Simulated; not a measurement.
Does ZnSnO3 in R3c form from SnO2 and ZnO?

Plane-wave DFT with scalar-relativistic PAW potentials, cutoff 420 eV, Γ-centred meshes chosen by cell and gap, Gaussian smearing with energies taken to zero width. Every cell was relaxed (cell and atoms) in a run of its own, within the symmetry of its start. Functional: PBE.

The ternary relaxed to R3c, 10 atoms in the computed cell, a = 5.342 Å, c = 14.210 Å; sites (symmetry × multiplicity) Zn 3. × 6, Sn 3. × 6, O 1 × 18.

Total energies hold large constants for each element; a whole number of eV per atom of each element is taken off below, which cancels in a balanced reaction.

```csv
compound,lowest structure computed,structures tried,V (Å³/atom),gap on mesh (eV),"E (eV per formula unit, common shift removed)"
ZnSnO3,R3c,5,11.71,1.10,-7.6164
SnO2,P4_2/mnm,10,12.58,0.68,-4.9846
ZnO,P6_3mc,4,12.32,0.74,-2.8466
```

Q: Balance the reaction and work out its energy at 0 K.

A: The balance is SnO2 + ZnO → ZnSnO3. ΔE = 0.215 eV per formula unit, 43 meV/atom, and the volume changes by -6.2 %. This form of the ternary lies above these binaries, so at 0 K it is at best metastable, by at least this much. The ternary is denser, so pressure favours it: ΔE/ΔV with rigid cells gives about 9 GPa, a scale only, since the binaries may first turn into denser forms of their own. Against the elements it is bound by 1.49 eV/atom, 35 times the size of this reaction energy: the binaries together are bound more strongly still, and stability is decided by the small difference. A lower form of a binary that wasn't tried would raise the value, and a lower form of the ternary would lower it.

Cost: 6 timed runs behind this (inputs of 2 to 10 atoms) took 6.6 s to 3 min of wall time each (median 28 s), on 1 to 4 threads of various AMD EPYC and Arm Neoverse processors (where recorded). Launch command of the longest: `dft run input.yaml --threads 2 --pin off --max-ram 5120MiB --backend cpu --events-out ev --progress --plain --runs-dir out`. Some hosts were shared, so the times are rough. The program was a development build.
